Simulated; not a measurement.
Input and command of a calculation (plane waves; scalar-relativistic PAW potentials unless the input names others):

```yaml
crystal:
  lattice:
    - [-2.8113625631, 2.8113625631, 2.8113625631]
    - [2.8113625631, -2.8113625631, 2.8113625631]
    - [2.8113625631, 2.8113625631, -2.8113625631]
  atoms:
    - { symbol: Si, position: [0.0, 0.0, 0.0] }
    - { symbol: F, position: [0.3268280674, 0.3268280674, 0.3268280674] }
    - { symbol: F, position: [0.6731719326, 0.0, 0.0] }
    - { symbol: F, position: [0.0, 0.0, 0.6731719326] }
    - { symbol: F, position: [0.0, 0.6731719326, 0.0] }
basis:
  ecutwfc: 420
kpoints:
  mp_grid: { grid: [6, 6, 6] }
hamiltonian:
  xc: pbe
  dispersion: d3bj
scf:
  occupations: { method: gaussian, width: 0.02 }
  max_iter: 100
output:
  forces: true
  eigenvalues: true
  stress: true
relax:
  adjacent_minimum: "off"
  f_tol: 0.01
  max_steps: 30
total_charge: 4
```

```bash
dft run input.yaml --threads 1 --pin off --max-ram 2560MiB --backend cpu --events-out ev --progress --plain --runs-dir out
```

Abridged log:
```
Warning: output.stress: scf.convergence.dr2_threshold = 1e-7 eV (the SCF's general default) is looser than the 5e-10 eV advised for a printed stress (1e-10 eV for each atom of the cell: 5). ...
Basis set: ecut = 420 eV, 1745 PW (Γ), exchange–correlation on 72×72×72 points (8 copies of the dense FFT grid, shifted against one another)
Bands: 19, of which v1, the nominal top of the filled ones, is band 14 counted from 1 (13 counted from 0)
Symmetry: 24 space group operations
k-points: 16 of 216 (time reversal used)
SCF iter   1: F=—  HF=-3856.457196 eV  |F-HF|=—  |Δ(HF+E_count)|=         —  Δρ=2.24e-1  dr2=2.14e1  ethr=1.77e-3  ⟨swp⟩=8.0  Hψ=1940  notcnv=0
SCF iter   2: F=—  HF=-3849.197165 eV  |F-HF|=—  |Δ(HF+E_count)|=    7.26e0  Δρ=9.36e-2  dr2=4.14e0  ethr=1.77e-3  ⟨swp⟩=5.0  Hψ=987  notcnv=0
SCF iter   3: F=—  HF=-3849.421211 eV  |F-HF|=—  |Δ(HF+E_count)|=   2.24e-1  Δρ=6.89e-2  dr2=2.66e0  ethr=1.77e-3  ⟨swp⟩=3.0  Hψ=574  notcnv=0
SCF iter   4: F=—  HF=-3848.890812 eV  |F-HF|=—  |Δ(HF+E_count)|=   5.30e-1  Δρ=2.92e-2  dr2=5.03e-1  ethr=1.77e-3  ⟨swp⟩=3.0  Hψ=687  notcnv=0
SCF iter   5: F=—  HF=-3848.942799 eV  |F-HF|=—  |Δ(HF+E_count)|=   5.20e-2  Δρ=1.29e-2  dr2=9.64e-2  ethr=1.77e-3  ⟨swp⟩=3.8  Hψ=678  notcnv=0  defer=2
SCF iter   6: F=—  HF=-3848.963581 eV  |F-HF|=—  |Δ(HF+E_count)|=   2.08e-2  Δρ=2.01e-3  dr2=2.36e-3  ethr=3.44e-4  ⟨swp⟩=2.9  Hψ=581  notcnv=0  defer=2
SCF iter   7: F=—  HF=-3848.962845 eV  |F-HF|=—  |Δ(HF+E_count)|=   7.36e-4  Δρ=1.40e-4  dr2=9.39e-6  ethr=8.42e-6  ⟨swp⟩=2.0  Hψ=540  notcnv=0  defer=2
SCF iter   8: F=-3848.962852 eV  HF=-3848.962852 eV  |F-HF|=1.60e-8  |Δ(HF+E_count)|=   6.81e-6  Δρ=3.33e-5  dr2=3.25e-7  ethr=8.93e-9  ⟨swp⟩=6.8  Hψ=1586  notcnv=0
SCF 1 converged in 8 iterations: F = -3848.962852 eV  dr2 = 3.25e-7
relax step   1: F+E_penalty+E_count = -3848.96285219 eV  Δ(F+E_penalty+E_count) = +0.000e0 eV  max|allowed force component| = 2.320e0 eV/Å  Δτ_max = 0.0000 Å  (8 SCF iters, dr2 threshold 2.50e-6 eV, accepted)
Initial density: handed on by an earlier stage of this run
Initial wavefunctions: those handed on with the density
   ...
SCF iter   5: F=—  HF=-3850.030865 eV  |F-HF|=—  |Δ(HF+E_count)|=   2.48e-4  Δρ=3.07e-4  dr2=5.70e-5  ethr=2.22e-6  ⟨swp⟩=2.7  Hψ=527  notcnv=0  defer=4
SCF iter   6: F=-3850.030856 eV  HF=-3850.030856 eV  |F-HF|=3.88e-7  |Δ(HF+E_count)|=   8.12e-6  Δρ=5.62e-5  dr2=1.36e-6  ethr=2.26e-8  ⟨swp⟩=6.4  Hψ=1680  notcnv=0
SCF 4 converged in 6 iterations: F = -3850.030856 eV  dr2 = 1.36e-6
relax step   4: F+E_penalty+E_count = -3850.03085602 eV  Δ(F+E_penalty+E_count) = -3.327e-2 eV  max|allowed force component| = 1.719e-2 eV/Å  Δτ_max = 0.0331 Å  (6 SCF iters, dr2 threshold 6.33e-6 eV, accepted)
SCF iter   1: F=—  HF=-3850.031111 eV  |F-HF|=—  |Δ(HF+E_count)|=         —  Δρ=7.24e-4  dr2=3.14e-4  ethr=1.15e-5  ⟨swp⟩=3.0  Hψ=808  notcnv=0  defer=6
SCF iter   2: F=—  HF=-3850.030956 eV  |F-HF|=—  |Δ(HF+E_count)|=   1.56e-4  Δρ=3.17e-4  dr2=2.86e-5  ethr=1.12e-6  ⟨swp⟩=2.0  Hψ=593  notcnv=0  defer=6
SCF iter   3: F=—  HF=-3850.030965 eV  |F-HF|=—  |Δ(HF+E_count)|=   9.21e-6  Δρ=1.14e-4  dr2=9.43e-6  ethr=1.02e-7  ⟨swp⟩=3.0  Hψ=571  notcnv=0  defer=6
SCF iter   4: F=—  HF=-3850.030966 eV  |F-HF|=—  |Δ(HF+E_count)|=   1.13e-6  Δρ=5.19e-5  dr2=1.61e-6  ethr=3.37e-8  ⟨swp⟩=2.0  Hψ=442  notcnv=0  defer=6
SCF iter   5: F=—  HF=-3850.030967 eV  |F-HF|=—  |Δ(HF+E_count)|=   2.90e-7  Δρ=1.85e-5  dr2=2.07e-7  ethr=5.75e-9  ⟨swp⟩=3.0  Hψ=553  notcnv=0  defer=6
SCF iter   6: F=-3850.030966 eV  HF=-3850.030966 eV  |F-HF|=1.79e-9  |Δ(HF+E_count)|=   3.48e-8  Δρ=3.47e-6  dr2=5.94e-9  ethr=3.57e-10  ⟨swp⟩=6.6  Hψ=1349  notcnv=0
SCF 5 converged in 6 iterations: F = -3850.030966 eV  dr2 = 5.94e-9
relax step   5: F+E_penalty+E_count = -3850.03096646 eV  Δ(F+E_penalty+E_count) = -1.104e-4 eV  max|allowed force component| = 1.071e-4 eV/Å  Δτ_max = 0.0019 Å  (6 SCF iters, accepted)
SCF converged after 6 iterations
Free energy (F): -3850.030966 eV
Harris-Foulkes:  -3850.030966 eV  (|F-HF|=1.79e-9)
Internal energy: -3850.025584 eV  (E = F + TS)
E sigma→0 (E₀):  -3850.028275 eV
Entropy (-TS):   -0.005382 eV (-1.076 meV/atom)
Fermi energy:    -7.904115 eV
  E_disp       = -0.268485  (pairwise vdW)
--- Forces (eV/Å), atoms counted from 1 ---
  atom   1  Si     0.00000000     0.00000000     0.00000000
  atom   2  F      0.00010708     0.00010708     0.00010708
  atom   3  F      0.00010708    -0.00010708    -0.00010708
  atom   4  F     -0.00010708    -0.00010708     0.00010708
  atom   5  F     -0.00010708     0.00010708    -0.00010708
--- Stress (GPa, compression-positive) ---
      -11.791857       0.000000       0.000000
        0.000000     -11.791857       0.000000
        0.000000       0.000000     -11.791857
  P = ⅓ Tr σ = -11.7919 GPa (-117.919 kbar)
--- Relaxed structure (5 steps of the walk, 5 accepted, 0 SCFs on fresh bases) ---
  F+E_penalty+E_count = -3850.03096646 eV   max|allowed force component| = 1.071e-4 eV/Å
  atoms:
    - { symbol: Si, position: [0.0, 0.0, 0.0] }
    - { symbol: F, position: [0.35868287, 0.35868287, 0.35868287] }
    - { symbol: F, position: [0.64131712, 0.0, 0.0] }
    - { symbol: F, position: [0.0, 0.0, 0.64131712] }
    - { symbol: F, position: [0.0, 0.64131712, 0.0] }
```

Q: What is wrong with this input?

A: The fault is a net charge on a solid that should be neutral, 4 electrons a cell too few, offset by a uniform background, so that energy and pressure hang on that convention (total_charge: not typed → 4, the first being the value of the sound run). Setting it back cures it. The run converged all the same, with a total energy on another zero, pressure -11.79 GPa (with the neutralising background of the charged cell), largest force 0.000 eV/Å, no gap on the mesh, so convergence alone doesn't show that an input is right. A reference run from the same start on usual settings converged, and the end of its own relaxation has pressure -0.22 GPa, largest force 0.010 eV/Å, gap on the mesh 7.80 eV.

It took 19 s on 1 thread of Arm Neoverse V1 (shared host), peak memory 0.33 GiB.